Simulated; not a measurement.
# Gradients around a point defect in KCl with a Cl vacancy

Defect: a Cl vacancy, cell charge +1, 53 atoms; a supercell of KCl (rock salt type, Fm-3m) built from a COD entry, with the ions relaxed around the defect (PBE).

```yaml
crystal:
  lattice:
    - [0.00000, 9.43941, 9.43941]
    - [9.43941, 0.00000, 9.43941]
    - [9.43941, 9.43941, 0.00000]
  atoms:
    - { symbol: K, position: [0.99935, 0.99935, 0.99935] }
    - { symbol: K, position: [0.98869, 0.98869, 0.34464] }
    - { symbol: K, position: [0.99935, 0.99935, 0.66862] }
    - { symbol: K, position: [0.98869, 0.34464, 0.98869] }
    - { symbol: K, position: [0.98869, 0.34464, 0.34464] }
    - { symbol: K, position: [0.00065, 0.33268, 0.66667] }
    - { symbol: K, position: [0.99935, 0.66862, 0.99935] }
    - { symbol: K, position: [0.00065, 0.66667, 0.33268] }
    - { symbol: K, position: [0.00065, 0.66667, 0.66667] }
    - { symbol: K, position: [0.34464, 0.98869, 0.98869] }
    - { symbol: K, position: [0.34464, 0.98869, 0.34464] }
    - { symbol: K, position: [0.33268, 0.00065, 0.66667] }
    - { symbol: K, position: [0.34464, 0.34464, 0.98869] }
    - { symbol: K, position: [0.33398, 0.33398, 0.33398] }
    - { symbol: K, position: [0.33398, 0.33398, 0.66472] }
    - { symbol: K, position: [0.33268, 0.66667, 0.00065] }
    - { symbol: K, position: [0.33398, 0.66472, 0.33398] }
    - { symbol: K, position: [0.33268, 0.66667, 0.66667] }
    - { symbol: K, position: [0.66862, 0.99935, 0.99935] }
    - { symbol: K, position: [0.66667, 0.00065, 0.33268] }
    - { symbol: K, position: [0.66667, 0.00065, 0.66667] }
    - { symbol: K, position: [0.66667, 0.33268, 0.00065] }
    - { symbol: K, position: [0.66472, 0.33398, 0.33398] }
    - { symbol: K, position: [0.66667, 0.33268, 0.66667] }
    - { symbol: K, position: [0.66667, 0.66667, 0.00065] }
    - { symbol: K, position: [0.66667, 0.66667, 0.33268] }
    - { symbol: K, position: [0.66667, 0.66667, 0.66667] }
    - { symbol: Cl, position: [0.16667, 0.16667, 0.49406] }
    - { symbol: Cl, position: [0.16667, 0.16667, 0.83927] }
    - { symbol: Cl, position: [0.16667, 0.49406, 0.16667] }
    - { symbol: Cl, position: [0.16609, 0.50019, 0.50019] }
    - { symbol: Cl, position: [0.16667, 0.49406, 0.83927] }
    - { symbol: Cl, position: [0.16667, 0.83927, 0.16667] }
    - { symbol: Cl, position: [0.16667, 0.83927, 0.49406] }
    - { symbol: Cl, position: [0.16724, 0.83314, 0.83314] }
    - { symbol: Cl, position: [0.49406, 0.16667, 0.16667] }
    - { symbol: Cl, position: [0.50019, 0.16609, 0.50019] }
    - { symbol: Cl, position: [0.49406, 0.16667, 0.83927] }
    - { symbol: Cl, position: [0.50019, 0.50019, 0.16609] }
    - { symbol: Cl, position: [0.50019, 0.50019, 0.50019] }
    - { symbol: Cl, position: [0.50257, 0.50257, 0.83076] }
    - { symbol: Cl, position: [0.49406, 0.83927, 0.16667] }
    - { symbol: Cl, position: [0.50257, 0.83076, 0.50257] }
    - { symbol: Cl, position: [0.50257, 0.83076, 0.83076] }
    - { symbol: Cl, position: [0.83927, 0.16667, 0.16667] }
    - { symbol: Cl, position: [0.83927, 0.16667, 0.49406] }
    - { symbol: Cl, position: [0.83314, 0.16724, 0.83314] }
    - { symbol: Cl, position: [0.83927, 0.49406, 0.16667] }
    - { symbol: Cl, position: [0.83076, 0.50257, 0.50257] }
    - { symbol: Cl, position: [0.83076, 0.50257, 0.83076] }
    - { symbol: Cl, position: [0.83314, 0.83314, 0.16724] }
    - { symbol: Cl, position: [0.83076, 0.83076, 0.50257] }
    - { symbol: Cl, position: [0.83314, 0.83314, 0.83314] }
```

Atoms are numbered from 1 in the order listed; like atoms form one site, named after its first atom.

The vacancy sits at fractional position (0.1667, 0.1667, 0.1667).

Computed with an electronic-structure code: DFT, PBE, plane waves and PAW, scalar-relativistic, 420 eV cutoff, Γ-centred 2×2×2 k-points, Fermi–Dirac smearing 0.01 eV, cell charge +1.

Conventions: |V_zz| ≥ |V_yy| ≥ |V_xx|, η = (V_xx − V_yy)/V_zz, C_Q = eQV_zz/h.

Moments used: Q(39K) = 60.30 mb; Q(35Cl) = -81.12 mb.

Task: What gradients do the nuclei at and around the defect feel?

Result: The run is not spin-polarised.

| site | atoms alike | distance (Å) | V_zz (10²¹ V/m²) | η | C_Q (MHz) |
| --- | --- | --- | --- | --- | --- |
| K2 | 6 | 3.36 | 1.75 | 0.00 | 2.55 |
| Cl28 | 12 | 4.37 | 0.63 | 0.70 | -1.23 |
| K1 | 8 | 5.47 | -0.15 | 0.00 | -0.212 |
| Cl41 | 6 | 6.34 | -0.31 | 0.00 | 0.605 |
| K6 | 12 | 7.03 | -0.29 | 0.33 | -0.430 |
| Cl31 | 8 | 7.71 | -0.17 | 0.00 | 0.336 |
| K27 | 1 | 9.44 | 0.00 | – | 0 |

In the pure host every site is cubic and has no gradient, so all of these come from the defect and its images.

The defect repeats with the cell of 53 atoms, so it feels its images. K6, Cl31 and K27 lie about as near to a second image as to the first, so V_zz and η there (zeros too) aren't those beside a lone defect. A uniform background compensates the cell's charge.

The relaxation (3 steps) took 2.3 min of wall time (9.1 min of CPU time) and 6.2 GiB at its peak, on 4 threads of Arm Neoverse N1 (aarch64; 8 cores open to the job, memory cap 8.0 GiB, no GPU), a shared host with a load of 0.3 a core.
